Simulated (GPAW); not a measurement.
Wanted: an ASE script for a GPAW 26.7.0 run.

| Item | Value |
| --- | --- |
| Task | relaxation of cell and atoms |
| Functional | PBE |
| Dispersion | D3(BJ) |
| Potentials or basis | GPAW PAW data sets (gpaw-data 1.2.1) |
| Cutoff | 600 eV |
| Basis | pw |
| k mesh | 7 × 7 × 7 |
| Occupations | fermi-dirac, width 0.05 eV |
| Spin | no spin polarisation |
| Maxiter | 150 |
| Optimizer | BFGS |
| Fmax | 0.01 eV/Å |
| Max steps | 60 |

The structure of Si2Mo lies in Si2Mo.xyz:

```xyz
3
Lattice="-1.6000000000 1.6000000000 3.9305000000 1.6000000000 -1.6000000000 3.9305000000 1.6000000000 1.6000000000 -3.9305000000" Properties=species:S:1:pos:R:3 pbc="T T T"
Mo     0.0000000000      0.0000000000      0.0000000000
Si     0.0000000000      0.0000000000      5.2432870000
Si     0.0000000000      0.0000000000      2.6177130000
```

These files were run (other wordings do the same):

run.py

```python
from ase.calculators.mixing import SumCalculator
from ase.filters import FrechetCellFilter
from ase.io import read, write
from ase.optimize import BFGS
from dftd3.ase import DFTD3
from gpaw import GPAW, PW

atoms = read('Si2Mo.xyz')

calc = GPAW(mode=PW(600),
            xc='PBE',
            kpts={'size': (7, 7, 7), 'gamma': True},
            occupations={'name': 'fermi-dirac', 'width': 0.05},
            nbands=23,
            convergence={'density': 1e-05, 'energy': 1e-05},
            maxiter=150,
            txt='gpaw.txt')
atoms.calc = SumCalculator([calc, DFTD3(method='pbe', damping='d3bj')])
opt = BFGS(FrechetCellFilter(atoms), trajectory='relax.traj', logfile='-')
done = opt.run(fmax=0.01, steps=60)
calc.write('gs.gpw')
write('result.traj', atoms)
print('Converged:', done)
print('Cell:', atoms.cell.cellpar().round(4))
print('Volume:', round(atoms.get_volume(), 4))
print(atoms.get_scaled_positions().round(5))
```

Potentials or basis: GPAW PAW data sets (gpaw-data 1.2.1), pw.

The run is started by

```sh
$ OMP_NUM_THREADS=1 python run.py
```

Results of the run:

| Property | Result |
| --- | --- |
| Relaxed volume | 13.17 Å³/atom |
| Relaxed cell | a = 4.504 Å, b = 4.504 Å, c = 4.504 Å, α = 138.63°, β = 138.63°, γ = 59.94° |
| Space group after relaxing (to 0.05 Å) | I4/mmm (No. 139) |
| Energy gained by relaxing | 4.7 meV/atom |
| Ionic steps | 5 |
| Pressure after relaxing | -0.1 GPa |
| Largest force after relaxing | 0.005 eV/Å |
| Band gap on the k mesh | none (metal or under the smearing width) |
| Dispersion energy per atom | -0.587 eV |

Caveat: the k mesh is coarse (spacing up to 0.40 Å⁻¹), so the values aren't converged; the real-space grid changes only in steps as the cell moves; pairwise dispersion overbinds metals, which lowers pressure and volume.

Run time: 2.7 min on 1 thread of Arm Neoverse V1, on a shared host, peak memory 0.24 GiB.
